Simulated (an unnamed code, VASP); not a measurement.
This is a calculation of AlP for the unnamed code.

File input.yaml:

```yaml
crystal:
  lattice:
    - [3.8890695133, 0.0, 0.0]
    - [-1.9445347567, 3.3680329956, 0.0]
    - [0.0, 0.0, 6.3834406862]
  atoms:
    - { symbol: P, position: [0.6666666667, 0.3333333333, 0.874931] }
    - { symbol: P, position: [0.3333333333, 0.6666666667, 0.374931] }
    - { symbol: Al, position: [0.6666666667, 0.3333333333, 0.500069] }
    - { symbol: Al, position: [0.3333333333, 0.6666666667, 6.9e-05] }
hamiltonian:
  xc: pbe
  pseudopotentials: { kind: paw }
kpoints:
  mp_grid: { grid: [8, 8, 4] }
scf:
  occupations: { method: fermi_dirac, width: 0.05 }
output:
  forces: true
  stress: true
  eigenvalues: true
```

Potentials or basis: unnamed-code PAW.

Command:

```bash
$ dft run input.yaml --threads 2 --pin off --max-ram 5120MiB --backend cpu --events-out ev --progress --plain --runs-dir out
```

Task: Translate it to VASP 6.6.1. Potentials there: VASP PAW PBE potentials, release 64 (P, Al).

Result: As run (the cutoff follows the program's own potentials):

Contents of INCAR:

```
SYSTEM = AlP
ALGO     = Normal         ! electronic algorithm
EDIFF    = 1E-7           ! SCF threshold, eV
ENCUT    = 520            ! plane-wave cutoff, eV
GGA      = PE             ! functional
ISIF     = 2              ! what is computed and relaxed
ISMEAR   = -1             ! smearing method
LASPH    = .True.         ! aspherical terms in the spheres
LCHARG   = .False.        ! write CHGCAR
LREAL    = .False.        ! projectors in reciprocal space
LWAVE    = .False.        ! write WAVECAR
NBANDS   = 16             ! bands
NELM     = 60             ! most SCF steps
PREC     = Accurate       ! precision mode
SIGMA    = 0.05           ! smearing width, eV
```

File KPOINTS:

```
k-points
0
Gamma
  8 8 4
  0 0 0
```

The input POSCAR:

```
AlP
1.0
    3.8890695133      0.0000000000      0.0000000000
   -1.9445347567      3.3680329956      0.0000000000
    0.0000000000      0.0000000000      6.3834406862
P Al
2 2
Direct
    0.6666666667      0.3333333333      0.8749310000
    0.3333333333      0.6666666667      0.3749310000
    0.6666666667      0.3333333333      0.5000690000
    0.3333333333      0.6666666667      0.0000690000
```

Potentials or basis: VASP PAW PBE potentials, release 64 (P, Al).

The run is started by

```console
$ cat potpaw_PBE.64/P/POTCAR potpaw_PBE.64/Al/POTCAR > POTCAR
$ mpirun -np 1 vasp_std > vasp.out
```

Both were run:

|  | VASP | unnamed code | unnamed code less VASP |
| --- | --- | --- | --- |
| gap on the k mesh at the Fermi level (eV) | 1.96 | 1.96 | +0.003 |
| least direct gap on the mesh (eV) | 2.35 | 2.35 | +0.003 |
| pressure (GPa) | -0.2 | -0.1 | +0.09 |

A k mesh can miss the band edges.

Time and hardware:

- unnamed code: 2 s of wall time on 2 threads of an Intel Xeon at 2.7 GHz, started by `dft run input.yaml --threads 2 --pin off --max-ram 5120MiB --backend cpu --events-out ev --progress --plain --runs-dir out`.

Each run was timed once on a host shared with other jobs, which can slow it. A time includes anything else that the run computed. The unnamed code was a development build. These times show the scale of the cost.
